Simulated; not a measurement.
Relaxed bulk Si2Mo:

```
CELL_PARAMETERS angstrom
-1.59504 1.59504 3.91069
1.59504 -1.59504 3.91069
1.59504 1.59504 -3.91069
ATOMIC_POSITIONS crystal
Si 0.33506 0.33506 0.00000
Si 0.66494 0.66494 0.00000
Mo 0.00000 0.00000 0.00000
```

Miller indices refer to the conventional cell of I4/mmm (No. 139), a = 3.190 Å, b = 3.190 Å, c = 7.821 Å, α = 90.00°, β = 90.00°, γ = 90.00°.

The (112) slab of 18 planes, 11.1 Å thick with 15 Å of vacuum as cut; outer planes Si (top) and Si (bottom).

These are results of an electronic-structure code, DFT PBEsol, scalar-relativistic, plane waves, PAW, not measurements. Plane waves to 420 eV, a k mesh through Γ of 8×8×1 on the computed 18-atom cell and Gaussian smearing (0.10 eV); no spin polarisation. A dipole correction removes the field between periodic images along c.

The work function read from the bulk's Fermi level differs by 0.33 eV, so the slab's middle doesn't match the bulk reference (too thin, or relaxed to another structure or magnetic state).

Results for the relaxed slab:

For the relaxed slab, the surface energy (mean of both faces) is 2.78 J/m² and the work function is 4.76 eV.

Relaxation lowers the energy by 0.236 J/m² a face; the largest move is 0.310 Å.

```csv
plane (bottom to top),atoms,"spacing to next, bulk (Å)",relaxed (Å),change (%)
1,Si,0.645,0.747,+16.0
2,Mo,0.645,0.626,-2.9
3,Si,0.665,0.501,-24.7
4,Si,0.645,0.770,+19.5
5,Mo,0.645,0.613,-4.8
6,Si,0.665,0.673,+1.2
7,Si,0.645,0.637,-1.2
8,Mo,0.645,0.648,+0.5
9,Si,0.665,0.668,+0.5
10,Si,0.645,0.648,+0.5
11,Mo,0.645,0.637,-1.2
12,Si,0.665,0.673,+1.2
13,Si,0.645,0.613,-4.8
14,Mo,0.645,0.770,+19.5
15,Si,0.665,0.501,-24.7
16,Si,0.645,0.626,-2.9
17,Mo,0.645,0.747,+16.0
18,Si,,,
```

Wall-clock times, where recorded: PBEsol single point (2 runs, 3 to 18 atoms), 10 s to 2.2 min each on 2 threads of Arm Neoverse V1; PBEsol cell relaxation (3 atoms), 3.2 min on one thread of Arm Neoverse N1; PBEsol relaxation (18 atoms), 15 min on 2 threads of Arm Neoverse V1. Launch command of the longest: `dft run input.yaml --threads 2 --pin off --max-ram 5120MiB --backend cpu --events-out ev --progress --plain --runs-dir out`. This isn't a like-for-like benchmark. The hosts were shared, and the program was a development build.
